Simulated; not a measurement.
Crystal: HgO.

```
Hg O
1.0
    -1.16244    2.58086    1.28579
     1.51702   -2.99973    2.27521
     1.57890    3.24926   -1.94225
Hg O
1 1
Direct
  0.00260 0.99974 0.99999
  0.66740 0.17026 0.50001
```

Program: an electronic-structure code. Alike in all runs: potentials or basis built-in PAW; k mesh 10 × 10 × 9; smearing fermi-dirac 0.05 eV. Hardware: 2 threads of Arm Neoverse V1, with other jobs on the host.

Problem. Order these runs on this cell by their wall time, lowest first.
A. task single point; level PBE; spin off; cell as given; cutoff (eV) 250
B. task band structure; level BLYP; spin off; cell as given; cutoff (eV) 420; points for each segment of the path 14
C. task band structure; level PBE; spin SOC, no magnetisation; cell sheared at random, sigma 0.1, atoms nudged by 0.01 Å; cutoff (eV) 420; points for each segment of the path 14

Solution. A (6.3 s), B (16 s), C (71 s).

Caveats: the cutoff lies under the one recommended for these potentials (some runs).
